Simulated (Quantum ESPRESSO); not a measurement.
## HgF2 under changes of volume

One of the cells (14.169 Å³/atom); the others are scaled copies at fixed shape and fractional positions:

```xyz
3
Lattice="0.0000 2.7700 2.7700 2.7700 0.0000 2.7700 2.7700 2.7700 0.0000" Properties=species:S:1:pos:R:3 pbc="T T T"
Hg    0.0000    0.0000    0.0000
F     4.1550    4.1550    4.1550
F     1.3850    1.3850    1.3850
```

```yaml
Program: Quantum ESPRESSO 7.5
Functional: PBE
Potentials_or_basis: SSSP 1.3 efficiency PBE
Cutoff: 816 eV
Density_cutoff: 5987 eV
k_mesh: 8 × 8 × 8
Occupations: fermi-dirac, width 0.05 eV
Spin: no spin polarisation
```

| volume (Å³/atom) | energy over the lowest point (meV/atom) | pressure (GPa) |
| --- | --- | --- |
| 13.319 | 59.54 | 13.2 |
| 13.603 | 38.83 | 10.2 |
| 13.886 | ? | ? |
| 14.169 | 11.80 | 5.2 |
| 14.453 | 4.46 | 3.0 |
| 14.736 | 0.66 | 1.2 |
| 15.019 | 0.00 | -0.5 |

Task: What does the run at 13.886 Å³/atom give?

Result: Energy over the lowest point 23.09 meV/atom; pressure 7.5 GPa.

Worked out: A Birch-Murnaghan fit of order 3 (a polynomial in V^(-2/3)) to the other rows has its minimum at 14.94 Å³/atom with B0 = V·E''(V) = 87 GPa and B' = 4.8. It gives 23.11 meV/atom at 13.886 Å³/atom, against the run's 23.09, and -dE/dV = 7.6 GPa, against 7.5.

Energies are extrapolated to zero smearing.

Time and hardware: 7 timed runs behind this (PBE single point; inputs of 3 atoms) took 28 to 39 s of wall time each (median 32 s), on one thread of Arm Neoverse V1. Launch command: `OMP_NUM_THREADS=1 pw.x -in pw.in > pw.out`. The hosts were shared, so the times are rough.
